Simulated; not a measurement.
A relaxation of cell and atoms of AlBiO3 (R3c) from a database structure with the program, at the level PBEsol. It starts from the PBE minimum.

```yaml
crystal:
  lattice:
    - [2.7119723454, 1.5657579637, 4.4938726152]
    - [-2.7119723454, 1.5657579637, 4.4938726152]
    - [0.0, -3.1315159273, 4.4938726152]
  atoms:
    - { symbol: Al, position: [0.2784874192, 0.2784874192, 0.2784874192] }
    - { symbol: Al, position: [0.7784874192, 0.7784874192, 0.7784874192] }
    - { symbol: Bi, position: [0.0037581367, 0.0037581367, 0.0037581367] }
    - { symbol: Bi, position: [0.5037581367, 0.5037581367, 0.5037581367] }
    - { symbol: O, position: [0.550901849, 0.0791840693, 0.9911705258] }
    - { symbol: O, position: [0.050901849, 0.4911705258, 0.5791840693] }
    - { symbol: O, position: [0.9911705258, 0.550901849, 0.0791840693] }
    - { symbol: O, position: [0.4911705258, 0.5791840693, 0.050901849] }
    - { symbol: O, position: [0.5791840693, 0.050901849, 0.4911705258] }
    - { symbol: O, position: [0.0791840693, 0.9911705258, 0.550901849] }
kpoints:
  mp_grid: { grid: [6, 6, 6] }
hamiltonian:
  xc: pbesol
scf:
  occupations: { method: fermi_dirac, width: 0.02 }
relax:
  f_tol: 0.005
  cell: {}
```

The trajectory has 12 recorded frames, each with positions in Å and forces in eV/Å. The last, and any step after a large change of cell, is solved on a basis re-selected at its cell; pressure is positive in compression.

Step 1: energy 0.0 meV/atom from step 1, largest force component 0.172 eV/Å, pressure -5.69 GPa
```xyz
10
Lattice="2.7120 1.5658 4.4939 -2.7120 1.5658 4.4939 0.0000 -3.1315 4.4939" Properties=species:S:1:pos:R:3:forces:R:3 pbc="T T T"
Al    0.0000    0.0000    3.7545    0.0000    0.0000    0.0249
Al    0.0000    0.0000   10.4953    0.0000    0.0000    0.0249
Bi    0.0000    0.0000    0.0507    0.0000    0.0000   -0.1722
Bi    0.0000    0.0000    6.7915    0.0000    0.0000   -0.1722
O     1.2793   -2.1173    7.2857    0.0560    0.0539    0.0491
O    -1.1940   -0.9650    5.0388    0.0747    0.0215    0.0491
O     1.1940    2.1665    7.2857   -0.0747    0.0215    0.0491
O    -0.2387    1.5165    5.0388   -0.0187   -0.0755    0.0491
O     1.4327   -0.5515    5.0388   -0.0560    0.0539    0.0491
O    -2.4733   -0.0492    7.2857    0.0187   -0.0755    0.0491
```

Step 2: energy -7.3 meV/atom from step 1, largest force component 0.105 eV/Å, pressure -0.64 GPa
```xyz
10
Lattice="2.6867 1.5512 4.4573 -2.6867 1.5512 4.4573 0.0000 -3.1023 4.4573" Properties=species:S:1:pos:R:3:forces:R:3 pbc="T T T"
Al    0.0000    0.0000    3.7193    0.0000    0.0000    0.0720
Al    0.0000    0.0000   10.4052    0.0000    0.0000    0.0720
Bi    0.0000    0.0000    0.0544    0.0000    0.0000    0.1046
Bi    0.0000    0.0000    6.7403    0.0000    0.0000    0.1046
O     1.2664   -2.0827    7.2265   -0.0455   -0.0771   -0.0589
O    -1.1705   -0.9642    4.9979   -0.0895   -0.0008   -0.0589
O     1.1705    2.1381    7.2265    0.0895   -0.0008   -0.0589
O    -0.2498    1.4958    4.9979    0.0440    0.0779   -0.0589
O     1.4203   -0.5316    4.9979    0.0455   -0.0771   -0.0589
O    -2.4369   -0.0554    7.2265   -0.0440    0.0779   -0.0589
```

Step 3: energy -8.2 meV/atom from step 1, largest force component 0.098 eV/Å, pressure -0.02 GPa
```xyz
10
Lattice="2.6892 1.5526 4.4203 -2.6892 1.5526 4.4203 0.0000 -3.1052 4.4203" Properties=species:S:1:pos:R:3:forces:R:3 pbc="T T T"
Al    0.0000    0.0000    3.6869    0.0000    0.0000    0.0972
Al    0.0000    0.0000   10.3173    0.0000    0.0000    0.0972
Bi    0.0000    0.0000    0.0674    0.0000    0.0000    0.0979
Bi    0.0000    0.0000    6.6978    0.0000    0.0000    0.0979
O     1.2669   -2.0895    7.1626    0.0011   -0.0180   -0.0650
O    -1.1761   -0.9633    4.9524   -0.0151    0.0099   -0.0650
O     1.1761    2.1419    7.1626    0.0151    0.0099   -0.0650
O    -0.2462    1.5002    4.9524    0.0162    0.0081   -0.0650
O     1.4223   -0.5369    4.9524   -0.0011   -0.0180   -0.0650
O    -2.4430   -0.0524    7.1626   -0.0162    0.0081   -0.0650
```

Step 4: energy -8.5 meV/atom from step 1, largest force component 0.122 eV/Å, pressure +0.15 GPa
```xyz
10
Lattice="2.6854 1.5504 4.4261 -2.6854 1.5504 4.4261 0.0000 -3.1009 4.4261" Properties=species:S:1:pos:R:3:forces:R:3 pbc="T T T"
Al    0.0000    0.0000    3.7027    0.0000    0.0000   -0.0409
Al    0.0000    0.0000   10.3418    0.0000    0.0000   -0.0409
Bi    0.0000    0.0000    0.0646    0.0000    0.0000    0.1219
Bi    0.0000    0.0000    6.7037    0.0000    0.0000    0.1219
O     1.2666   -2.0953    7.1692    0.0159    0.0078   -0.0270
O    -1.1813   -0.9562    4.9562    0.0147    0.0099   -0.0270
O     1.1813    2.1446    7.1692   -0.0147    0.0099   -0.0270
O    -0.2375    1.5012    4.9562    0.0012   -0.0177   -0.0270
O     1.4188   -0.5449    4.9562   -0.0159    0.0078   -0.0270
O    -2.4479   -0.0493    7.1692   -0.0012   -0.0177   -0.0270
```

Step 5: energy -8.8 meV/atom from step 1, largest force component 0.028 eV/Å, pressure +0.10 GPa
```xyz
10
Lattice="2.6826 1.5488 4.4289 -2.6826 1.5488 4.4289 0.0000 -3.0976 4.4289" Properties=species:S:1:pos:R:3:forces:R:3 pbc="T T T"
Al    0.0000    0.0000    3.7023    0.0000    0.0000    0.0093
Al    0.0000    0.0000   10.3457    0.0000    0.0000    0.0093
Bi    0.0000    0.0000    0.0734    0.0000    0.0000    0.0277
Bi    0.0000    0.0000    6.7168    0.0000    0.0000    0.0277
O     1.2683   -2.0947    7.1719   -0.0230    0.0017   -0.0123
O    -1.1799   -0.9520    4.9575   -0.0101   -0.0208   -0.0123
O     1.1799    2.1457    7.1719    0.0101   -0.0208   -0.0123
O    -0.2345    1.4978    4.9575   -0.0129    0.0191   -0.0123
O     1.4144   -0.5458    4.9575    0.0230    0.0017   -0.0123
O    -2.4482   -0.0510    7.1719    0.0129    0.0191   -0.0123
```

Step 6: energy -8.8 meV/atom from step 1, largest force component 0.030 eV/Å, pressure +0.12 GPa
```xyz
10
Lattice="2.6825 1.5487 4.4277 -2.6825 1.5487 4.4277 0.0000 -3.0975 4.4277" Properties=species:S:1:pos:R:3:forces:R:3 pbc="T T T"
Al    0.0000    0.0000    3.7020    0.0000    0.0000   -0.0017
Al    0.0000    0.0000   10.3436    0.0000    0.0000   -0.0017
Bi    0.0000    0.0000    0.0757    0.0000    0.0000    0.0299
Bi    0.0000    0.0000    6.7173    0.0000    0.0000    0.0299
O     1.2655   -2.0904    7.1690   -0.0182   -0.0063   -0.0094
O    -1.1776   -0.9564    4.9551   -0.0146   -0.0127   -0.0094
O     1.1776    2.1411    7.1690    0.0146   -0.0127   -0.0094
O    -0.2395    1.4980    4.9551   -0.0037    0.0189   -0.0094
O     1.4170   -0.5416    4.9551    0.0182   -0.0063   -0.0094
O    -2.4430   -0.0507    7.1690    0.0037    0.0189   -0.0094
```

Step 7: energy -8.9 meV/atom from step 1, largest force component 0.006 eV/Å, pressure +0.01 GPa
```xyz
10
Lattice="2.6827 1.5489 4.4249 -2.6827 1.5489 4.4249 0.0000 -3.0977 4.4249" Properties=species:S:1:pos:R:3:forces:R:3 pbc="T T T"
Al    0.0000    0.0000    3.7003    0.0000    0.0000   -0.0049
Al    0.0000    0.0000   10.3376    0.0000    0.0000   -0.0049
Bi    0.0000    0.0000    0.0818    0.0000    0.0000    0.0026
Bi    0.0000    0.0000    6.7191    0.0000    0.0000    0.0026
O     1.2623   -2.0870    7.1621   -0.0050   -0.0026    0.0007
O    -1.1762   -0.9610    4.9496   -0.0048   -0.0030    0.0007
O     1.1762    2.1367    7.1621    0.0048   -0.0030    0.0007
O    -0.2441    1.4992    4.9496   -0.0002    0.0057    0.0007
O     1.4204   -0.5382    4.9496    0.0050   -0.0026    0.0007
O    -2.4386   -0.0497    7.1621    0.0002    0.0057    0.0007
```

Step 8: energy -8.9 meV/atom from step 1, largest force component 0.003 eV/Å, pressure +0.01 GPa
```xyz
10
Lattice="2.6825 1.5488 4.4252 -2.6825 1.5488 4.4252 0.0000 -3.0975 4.4252" Properties=species:S:1:pos:R:3:forces:R:3 pbc="T T T"
Al    0.0000    0.0000    3.7002    0.0000    0.0000    0.0029
Al    0.0000    0.0000   10.3380    0.0000    0.0000    0.0029
Bi    0.0000    0.0000    0.0821    0.0000    0.0000    0.0000
Bi    0.0000    0.0000    6.7198    0.0000    0.0000    0.0000
O     1.2618   -2.0869    7.1625    0.0024    0.0013   -0.0010
O    -1.1764   -0.9613    4.9500    0.0023    0.0014   -0.0010
O     1.1764    2.1362    7.1625   -0.0023    0.0014   -0.0010
O    -0.2443    1.4995    4.9500    0.0000   -0.0027   -0.0010
O     1.4207   -0.5382    4.9500   -0.0024    0.0013   -0.0010
O    -2.4382   -0.0493    7.1625    0.0000   -0.0027   -0.0010
```

Step 9: energy -7.4 meV/atom from step 1, largest force component 0.003 eV/Å, pressure -0.23 GPa
```xyz
10
Lattice="2.6825 1.5488 4.4252 -2.6825 1.5488 4.4252 0.0000 -3.0975 4.4252" Properties=species:S:1:pos:R:3:forces:R:3 pbc="T T T"
Al    0.0000    0.0000    3.7002    0.0000    0.0000    0.0026
Al    0.0000    0.0000   10.3380    0.0000    0.0000    0.0026
Bi    0.0000    0.0000    0.0821    0.0000    0.0000    0.0009
Bi    0.0000    0.0000    6.7198    0.0000    0.0000    0.0009
O     1.2618   -2.0869    7.1625    0.0017    0.0014   -0.0012
O    -1.1764   -0.9613    4.9500    0.0020    0.0008   -0.0012
O     1.1764    2.1362    7.1625   -0.0020    0.0008   -0.0012
O    -0.2443    1.4995    4.9500   -0.0003   -0.0021   -0.0012
O     1.4207   -0.5382    4.9500   -0.0017    0.0014   -0.0012
O    -2.4382   -0.0493    7.1625    0.0003   -0.0021   -0.0012
```

Step 10 (rejected): energy -7.5 meV/atom from step 1, largest force component 0.014 eV/Å, pressure +0.46 GPa
```xyz
10
Lattice="2.6795 1.5470 4.4155 -2.6795 1.5470 4.4155 0.0000 -3.0940 4.4155" Properties=species:S:1:pos:R:3:forces:R:3 pbc="T T T"
Al    0.0000    0.0000    3.6921    0.0000    0.0000    0.0035
Al    0.0000    0.0000   10.3154    0.0000    0.0000    0.0035
Bi    0.0000    0.0000    0.0875    0.0000    0.0000    0.0138
Bi    0.0000    0.0000    6.7108    0.0000    0.0000    0.0138
O     1.2591   -2.0822    7.1451   -0.0039   -0.0078   -0.0058
O    -1.1737   -0.9625    4.9373   -0.0087    0.0005   -0.0058
O     1.1737    2.1315    7.1451    0.0087    0.0005   -0.0058
O    -0.2467    1.4977    4.9373    0.0048    0.0072   -0.0058
O     1.4204   -0.5352    4.9373    0.0039   -0.0078   -0.0058
O    -2.4328   -0.0493    7.1451   -0.0048    0.0072   -0.0058
```

Step 11: energy -7.5 meV/atom from step 1, largest force component 0.001 eV/Å, pressure 0.00 GPa
```xyz
10
Lattice="2.6815 1.5481 4.4209 -2.6815 1.5481 4.4209 0.0000 -3.0963 4.4209" Properties=species:S:1:pos:R:3:forces:R:3 pbc="T T T"
Al    0.0000    0.0000    3.6969    0.0000    0.0000   -0.0005
Al    0.0000    0.0000   10.3283    0.0000    0.0000   -0.0005
Bi    0.0000    0.0000    0.0850    0.0000    0.0000    0.0006
Bi    0.0000    0.0000    6.7164    0.0000    0.0000    0.0006
O     1.2608   -2.0854    7.1546    0.0000    0.0001    0.0000
O    -1.1756   -0.9617    4.9441    0.0001   -0.0001    0.0000
O     1.1756    2.1346    7.1546   -0.0001   -0.0001    0.0000
O    -0.2451    1.4990    4.9441   -0.0001    0.0000    0.0000
O     1.4207   -0.5373    4.9441    0.0000    0.0001    0.0000
O    -2.4364   -0.0492    7.1546    0.0001    0.0000    0.0000
```

Step 12: energy -7.4 meV/atom from step 1, largest force component 0.001 eV/Å, pressure -0.01 GPa
```xyz
10
Lattice="2.6815 1.5481 4.4209 -2.6815 1.5481 4.4209 0.0000 -3.0963 4.4209" Properties=species:S:1:pos:R:3:forces:R:3 pbc="T T T"
Al    0.0000    0.0000    3.6969    0.0000    0.0000   -0.0005
Al    0.0000    0.0000   10.3283    0.0000    0.0000   -0.0005
Bi    0.0000    0.0000    0.0850    0.0000    0.0000    0.0006
Bi    0.0000    0.0000    6.7164    0.0000    0.0000    0.0006
O     1.2608   -2.0854    7.1546   -0.0001    0.0001    0.0000
O    -1.1756   -0.9617    4.9441    0.0001   -0.0001    0.0000
O     1.1756    2.1346    7.1546   -0.0001   -0.0001    0.0000
O    -0.2451    1.4990    4.9441   -0.0002    0.0000    0.0000
O     1.4207   -0.5373    4.9441    0.0001    0.0001    0.0000
O    -2.4364   -0.0492    7.1546    0.0002    0.0000    0.0000
```

In 10 steps the volume changed by -3.8 %; between the first SCF and the last, each on a basis chosen for its cell, the energy fell by 7.4 meV an atom. Final cell: it is trigonal, R3c (No. 161); conventional cell a = 5.363 Å, c = 13.263 Å, 11.01 Å³ an atom. Al has 6 O at 1.88–1.97 Å; Bi has 6 O at 2.33–2.48 Å; O has 2 Al at 1.88–1.97 Å and 2 Bi at 2.33–2.48 Å.

Run as `dft run input.yaml --threads 4 --pin off --max-ram 6451MiB --backend cpu --events-out ev --progress --plain --runs-dir out`.

**Question.** What wall time did it need on 4 threads of Intel(R) Xeon(R) Processor @ 2.50GHz (Skylake/Cascade Lake) (shared host), load about 0.9 per core, and how much host memory at the peak?

**Answer.** About 94 s, with a peak of 0.52 GiB.

No spin polarisation and no zero-point or thermal motion.
